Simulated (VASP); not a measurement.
# ZrB2 (P6/mmm) in VASP: a series of runs

Runs on ZrB2. Level: PBEsol. Tasks: single point.

All numbers are computed with VASP 6.6.1; they aren't measurements. Logs are shortened: lines on timing, memory, paths and dates and some standing lists are left out, and cuts for length are marked.

### Step 1. The cell of the first run

It takes space group P6/mmm (No. 191, hexagonal). Conventional cell: a = 3.023 Å, b = 3.023 Å, c = 3.360 Å, α = 90.00°, β = 90.00°, γ = 120.00°. Zr (site symmetry 6/mmm) has 12 B at 2.42 Å as nearest neighbours. Around B (site symmetry -6m2) lie 3 B at 1.75 Å.

### Step 2. Single point, PBEsol (volume 8.866 Å^3 an atom, c/a of the conventional cell 1.1115)

INCAR reads:

```
ALGO = Normal
EDIFF = 1E-6
ENCUT = 520
GGA = PS
ISIF = 2
ISMEAR = 0
LASPH = True
LCHARG = False
LREAL = False
LWAVE = False
NBANDS = 16
NELM = 60
PREC = Accurate
SIGMA = 0.15
```

KPOINTS reads:

```
k-points
0
Gamma
  18 18 12
```

POSCAR reads:

```
ZrB2
1.0
    3.0231792027      0.0000000000      0.0000000000
   -1.5115896014      2.6181499897      0.0000000000
    0.0000000000      0.0000000000      3.3603968383
Zr B
1 2
Direct
    0.0000000000      0.0000000000      0.0000000000
    0.3333333333      0.6666666667      0.5000000000
    0.6666666667      0.3333333333      0.5000000000
```

Potentials or basis: VASP PAW PBE potentials, release 64 (Zr_sv, B).

Launch:

```
cat potpaw_PBE.64/Zr_sv/POTCAR potpaw_PBE.64/B/POTCAR > POTCAR
mpirun -np 1 vasp_std > vasp.out
```

OUTCAR:

```text
EDIFF = 1E-6
   ENCUT = 520
   GGA = PS
   ISIF = 2
   ISMEAR = 0
   LASPH = True
   LREAL = False
   NELM = 60
   PREC = Accurate

 ion  position               nearest neighbor table
   1  0.000  0.000  0.000-   2 2.42   3 2.42   2 2.42   3 2.42   2 2.42   2 2.42   3 2.42   3 2.42
                             3 2.42   3 2.42   2 2.42   2 2.42
   2  0.333  0.667  0.500-   3 1.75   3 1.75   3 1.75   1 2.42   1 2.42   1 2.42   1 2.42   1 2.42
                             1 2.42
   3  0.667  0.333  0.500-   2 1.75   2 1.75   2 1.75   1 2.42   1 2.42   1 2.42   1 2.42   1 2.42
                             1 2.42

  LATTYP: Found a hexagonal cell.
 ALAT       =     3.0231792027
 C/A-ratio  =     1.1115440445

  Lattice vectors:

 A1 = (   3.0231792027,   0.0000000000,   0.0000000000)
 A2 = (  -1.5115896014,   2.6181499897,   0.0000000000)
 A3 = (   0.0000000000,   0.0000000000,   3.3603968383)

Analysis of symmetry for initial positions (statically):
=====================================================================
 Subroutine PRICEL returns:
 Original cell was already a primitive cell.

 Routine SETGRP: Setting up the symmetry group for a
 hexagonal supercell.

 Subroutine GETGRP returns: Found 24 space group operations
 (whereof 24 operations were pure point group operations)
 out of a pool of 24 trial point group operations.

The static configuration has the point symmetry D_6h.

Analysis of symmetry for dynamics (positions and initial velocities):
=====================================================================
 Subroutine PRICEL returns:
 Original cell was already a primitive cell.

 Routine SETGRP: Setting up the symmetry group for a
 hexagonal supercell.

 Subroutine GETGRP returns: Found 24 space group operations
 (whereof 24 operations were pure point group operations)
 out of a pool of 24 trial point group operations.

The dynamic configuration has the point symmetry D_6h.

 Subroutine INISYM returns: Found 24 space group operations
 (whereof 24 operations are pure point group operations),
 and found     1 'primitive' translations

----------------------------------------------------------------------------------------

                                     Primitive cell

  volume of cell :      26.5980

  direct lattice vectors                    reciprocal lattice vectors
     3.023179203  0.000000000  0.000000000     0.330777613  0.190974544  0.000000000
    -1.511589601  2.618149990  0.000000000     0.000000000  0.381949088  0.000000000
     0.000000000  0.000000000  3.360396838     0.000000000  0.000000000  0.297583901

  length of vectors
     3.023179203  3.023179203  3.360396838     0.381949088  0.381949088  0.297583901

  position of ions in fractional coordinates (direct lattice)
     0.000000000  0.000000000  0.000000000
     0.333333333  0.666666667  0.500000000
     0.666666667  0.333333333  0.500000000

  ion indices of the primitive-cell ions
   primitive index   ion index
                 1           1
                 2           2
                 3           3

----------------------------------------------------------------------------------------

 KPOINTS: k-points

Automatic generation of k-mesh.
 Grid dimensions read from file:
 generate k-points for:   18   18   12

 Generating k-lattice:

  Cartesian coordinates                     Fractional coordinates (reciprocal lattice)
     0.018376534  0.010609697  0.000000000     0.055555556  0.000000000  0.000000000
     0.000000000  0.021219394  0.000000000     0.000000000  0.055555556  0.000000000
     0.000000000  0.000000000  0.024798658     0.000000000  0.000000000  0.083333333

  Length of vectors
     0.021219394  0.021219394  0.024798658

  Shift w.r.t. Gamma in fractional coordinates (k-lattice)
     0.000000000  0.000000000  0.000000000

 Subroutine IBZKPT returns following result:
 ===========================================

 Found    259 irreducible k-points:

 Following reciprocal coordinates:
            Coordinates               Weight
  0.000000  0.000000  0.000000      1.000000
  0.055556 -0.000000  0.000000      6.000000
  0.111111 -0.000000  0.000000      6.000000
  0.166667 -0.000000  0.000000      6.000000
  0.222222 -0.000000  0.000000      6.000000
  0.277778 -0.000000  0.000000      6.000000
[... 16 lines left out ...]
  0.333333  0.111111  0.000000     12.000000
  0.388889  0.111111  0.000000     12.000000
 [... further k-points ...]
   k-points           NKPTS =    259   k-points in BZ     NKDIM =    259   number of bands    NBANDS=     16
   number of dos      NEDOS =    301   number of ions     NIONS =      3
   total plane-waves  NPLWV =  16128
   dimension x,y,z NGX =    24 NGY =   24 NGZ =   28
   dimension x,y,z NGXF=    48 NGYF=   48 NGZF=   56
   ions per type =               1   2
   NGX,Y,Z   is equivalent  to a cutoff of  13.20, 13.20, 13.85 a.u.
   NGXF,Y,Z  is equivalent  to a cutoff of  26.40, 26.40, 27.70 a.u.
 SYSTEM =  unknown system
   PREC   = accura    normal or accurate (medium, high low for compatibility)
   ISTART =      0    job   : 0-new  1-cont  2-samecut
   ICHARG =      2    charge: 1-file 2-atom 10-const
   ISPIN  =      1    spin polarized calculation?
   LNONCOLLINEAR =      F non collinear calculations
   LSORBIT =      F    spin-orbit coupling
   LASPH  =      T    aspherical Exc in radial PAW
   ENCUT  =  520.0 eV  38.22 Ry    6.18 a.u.   5.62  5.62  6.25*2*pi/ulx,y,z
   NELM   =     60;   NELMIN=  2; NELMDL= -5     # of ELM steps
   EDIFF  = 0.1E-05   stopping-criterion for ELM
   LREAL  =      F    real-space projection
   EDIFFG = 0.1E-04   stopping-criterion for IOM
   NSW    =      0    number of steps for IOM
   IBRION =     -1    ionic relax: 0-MD 1-quasi-New 2-CG
   NFREE  =      0    steps in history (QN), initial steepest desc. (CG)
   ISIF   =      2    stress and relaxation
   ISYM   =      2    0-nonsym 1-usesym 2-fastsym
   POTIM  = 0.5000    time-step for ionic-motion
   TEBEG  =    0.0;   TEEND  =   0.0 temperature during run
   PSTRESS=    0.0 pullay stress
   NELECT =      18.0000    total number of electrons
   NUPDOWN=      -1.0000    fix difference up-down
   EMIN   =  10.00;   EMAX   =-10.00  energy-range for DOS
   EFERMI =   0.00;   METHOD = LEGACY
   ISMEAR =     0;   SIGMA  =   0.15  broadening in eV -4-tet -1-fermi 0-gaus
   EFERMI_NEDOS =   21; number of points for ismear=-14 and -15
   IALGO  =     38    algorithm
   IMIX   =      4    mixing-type and parameters
     AMIX     =   0.40;   BMIX     =  1.00
     AMIX_MAG =   1.60;   BMIX_MAG =  1.00
  volume/ion in A,a.u.               =       8.87        59.83
  Fermi-wavevector in a.u.,A,eV,Ry     =   1.437306  2.716115 28.107589  2.065849
  Thomas-Fermi vector in A             =   2.556399
   LORBIT       =      0    0 simple, 1 ext, 2 COOP (PROOUT), +10 PAW based schemes
   GGA     = PS    functional components
   LHFCALC =     F    Hartree Fock is set to
   AEXX    =    0.0000 exact exchange contribution
   IVDW    =     0    specifies the selected vdW correction
   LEPSILON=     F    determine dielectric tensor
   LRPA    =     F    only Hartree local field effects (RPA)
 non-spin polarized calculation
 Gauss-broadening in eV      SIGMA  =   0.15
  energy-cutoff  :      520.00
  volume of cell :       26.60
 maximum number of plane-waves:       739
 NGX is ok and might be reduce to    24
   NGX = 11   NGY = 11   NGZ = 13

 number of electron      18.0000000 magnetization

 Free energy of the ion-electron system (eV)
  ---------------------------------------------------
  ext. energy  EPLUGINS =         0.00000000
  ---------------------------------------------------
  free energy    TOTEN  =       -25.97213046 eV

  energy without entropy =      -25.96983833  energy(sigma->0) =      -25.97098439

 E-fermi :  12.1233     XC(G=0): -13.2310

 val. band max:       12.0286821347   @ k =   0.2222   0.2222   0.0000
 cond. band min:      12.1437934910   @ k =   0.2222   0.2222   0.0833
 fundamental gap:      0.1151113563
 Fermi energy:        12.1233446384

 k-point     1 :       0.0000    0.0000    0.0000
  band No.  band energies     occupation
      1     -35.9530      2.00000
      2     -14.2722      2.00000
      3     -13.4421      2.00000
      4     -13.4421      2.00000
      5      -1.2242      2.00000
      6       9.1387      2.00000
[... 8 lines left out ...]
     15      17.8402      0.00000
     16      17.9184      0.00000

 k-point     2 :       0.0556   -0.0000    0.0000
  band No.  band energies     occupation
      1     -35.9467      2.00000
      2     -14.2634      2.00000
      3     -13.4932      2.00000
      4     -13.4528      2.00000
      5      -1.1514      2.00000
      6       8.9698      2.00000
[... 8 lines left out ...]
     15      18.4274      0.00000
     16      18.4709      0.00000

 k-point     3 :       0.1111   -0.0000    0.0000
  band No.  band energies     occupation
      1     -35.9285      2.00000
      2     -14.2379      2.00000
      3     -13.6381      2.00000
      4     -13.4835      2.00000
      5      -0.9392      2.00000
      6       8.4762      2.00000
[... 8 lines left out ...]
     15      19.1935      0.00000
     16      19.5235      0.00000

 k-point     4 :       0.1667   -0.0000    0.0000
  band No.  band energies     occupation
      1     -35.9005      2.00000
      2     -14.1985      2.00000
      3     -13.8535      2.00000
      4     -13.5302      2.00000
      5      -0.6037      2.00000
      6       7.8010      2.00000
[... 8 lines left out ...]
     15      19.7989      0.00000
     16      20.2518      0.00000
[... 324 lines left out ...]
 k-point    22 :       0.2778    0.1111    0.0000
  band No.  band energies     occupation
      1     -35.7840      2.00000
      2     -14.5971      2.00000
      3     -14.0342      2.00000
      4     -13.7979      2.00000
      5       1.1172      2.00000
      6       5.5536      2.00000
[... 8 lines left out ...]
     15      21.4375      0.00000
     16      23.5584      0.00000

 k-point    23 :       0.3333    0.1111    0.0000
  band No.  band energies     occupation
      1     -35.7567      2.00000
      2     -14.7590      2.00000
      3     -13.9956      2.00000
      4     -13.8564      2.00000
      5       1.7450      2.00000
      6       4.8362      2.00000
[... 8 lines left out ...]
     15      22.5220      0.00000
     16      23.1686      0.00000

 k-point    24 :       0.3889    0.1111    0.0000
  band No.  band energies     occupation
      1     -35.7389      2.00000
      2     -14.8629      2.00000
      3     -13.9702      2.00000
      4     -13.8942      2.00000
      5       2.3759      2.00000
      6       4.1501      2.00000
[... 8 lines left out ...]
     15      22.5432      0.00000
     16      23.4073      0.00000

 [... further k-points ...]

------------------------ aborting loop because EDIFF is reached ----------------------------------------

  FORCE on cell =-STRESS in cart. coord.  units (eV):
  Direction    XX          YY          ZZ          XY          YZ          ZX
  --------------------------------------------------------------------------------------
  -------------------------------------------------------------------------------------
  Total        7.0310873      7.0310873      6.6530017     -0.0000000     -0.0000000      0.0000000
  in kB      423.5299161    423.5299161    400.7552632     -0.0000000     -0.0000000      0.0000000
  external PRESSURE =     415.9383651 kB  Pullay stress =       0.0000000 kB

 VOLUME and BASIS-vectors are now :
 -----------------------------------------------------------------------------
  energy-cutoff  :      520.00
  volume of cell :       26.60
      direct lattice vectors                 reciprocal lattice vectors
     3.023179203  0.000000000  0.000000000     0.330777613  0.190974544  0.000000000
    -1.511589601  2.618149990  0.000000000     0.000000000  0.381949088  0.000000000
     0.000000000  0.000000000  3.360396838     0.000000000  0.000000000  0.297583901

 POSITION                                       TOTAL-FORCE (eV/Angst)
 -----------------------------------------------------------------------------------
      0.00000      0.00000      0.00000        -0.000000     -0.000000      0.000000
     -0.00000      1.74543      1.68020        -0.000000      0.000000     -0.000000
      1.51159      0.87272      1.68020         0.000000     -0.000000      0.000000
 -----------------------------------------------------------------------------------
    total drift:                               -0.000000      0.000000      0.000000

  FREE ENERGIE OF THE ION-ELECTRON SYSTEM (eV)
  ---------------------------------------------------
  free  energy   TOTEN  =       -25.9721304613 eV

  energy  without entropy=      -25.9698383272  energy(sigma->0) =      -25.97098439
```

Run time: 76 s. Hardware: 1 thread of Intel Xeon Platinum 8488C (Sapphire Rapids), shared host; peak memory 0.22 GiB.

What came out:

```yaml
Free_energy: -25.9721 eV
Pressure: 41.6 GPa
Band_gap_on_the_k_mesh: none (metal or under the smearing width)
```

Levels at points of the mesh, in eV from the Fermi level:
```tsv
k point	band 6	band 7	band 8	band 9	band 10	band 11	band 12	band 13
(0.00, 0.00, 0.00)	-2.98	-2.97	-2.97	-2.18	4.07	4.07	4.97	4.97
(0.50, 0.00, 0.00)	-8.45	-4.44	-3.21	-3.18	2.54	2.70	5.91	6.06
(0.00, 0.00, 0.50)	-7.34	-1.03	-1.03	0.31	0.31	0.86	0.86	2.21
(0.50, 0.00, 0.50)	-7.06	-5.18	-4.67	-1.56	4.55	4.85	6.40	7.71
```

Caveat: the pressure on the cell as given is tens of GPa; the PAW data sets were made with another functional, which shifts forces and pressure a little.

(Continued in part 2 of 2.)
